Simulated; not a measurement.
YSi:

```xyz
4
Lattice="2.1433 -5.2838 0.0000 2.1433 5.2838 0.0000 0.0000 0.0000 3.8337" Properties=species:S:1:pos:R:3 pbc="T T T"
Y     2.1433   -3.7977    0.9584
Y     2.1433    3.7977    2.8752
Si    2.1433   -0.7981    0.9584
Si    2.1433    0.7981    2.8752
```

The cell is a database's computed one.

- Program: an electronic-structure code
- Task: relaxation of cell and atoms
- Functional: revPBE
- Dispersion: D4
- Potentials or basis: built-in PAW
- Cutoff: 420 eV (not typed: the program's choice for these potentials)
- k mesh: 7 × 7 × 7
- Occupations: fermi-dirac, width 0.05 eV
- Spin: no spin polarisation

At the start: volume 21.71 Å³/atom.

Question: How do energy, volume and symmetry change on relaxing?

Answer: It ends after 5 steps and the volume is 21.12 Å³/atom (-2.7 %); space group Cmcm (No. 63, to 0.05 Å).

The path:
```tsv
step	energy change (eV)	largest force (eV/Å)	volume (Å³)
1	0.0000	0.0785	86.83
2	-0.0189	0.0318	84.62
3	-0.0190	0.0290	84.58
4	-0.0191	0.0087	84.48
5	-0.0190	0.0086	84.48
```

Final structure:
```cif
data_structure
_symmetry_space_group_name_H-M 'P 1'
_symmetry_Int_Tables_number 1
_cell_length_a 5.6453
_cell_length_b 5.6453
_cell_length_c 3.8093
_cell_angle_alpha 90.000
_cell_angle_beta 90.000
_cell_angle_gamma 135.902
_cell_volume 84.48
loop_
_atom_site_label
_atom_site_type_symbol
_atom_site_fract_x
_atom_site_fract_y
_atom_site_fract_z
_atom_site_occupancy
Y1 Y 0.85913 0.14087 0.25000 1
Y2 Y 0.14087 0.85913 0.75000 1
Si1 Si 0.57626 0.42374 0.25000 1
Si2 Si 0.42374 0.57626 0.75000 1
```

Caveat: the plane-wave basis is chosen anew once the cell has moved, so the energies of steps on either side of that aren't comparable; the PAW data sets come from PBE, with cores solved anew for the run's functional, which leaves a small shift of forces and pressure.

The revPBE+D4 cell relaxation behind this (4 atoms in its input) took 11 s on 2 threads of Intel Xeon Platinum 8488C (Sapphire Rapids), with a peak memory of 0.5 GiB. Command: `dft run input.yaml --threads 2 --pin off --max-ram 5632MiB --backend cpu --events-out ev --progress --plain --runs-dir out`. The host was shared, and the program was a development build.
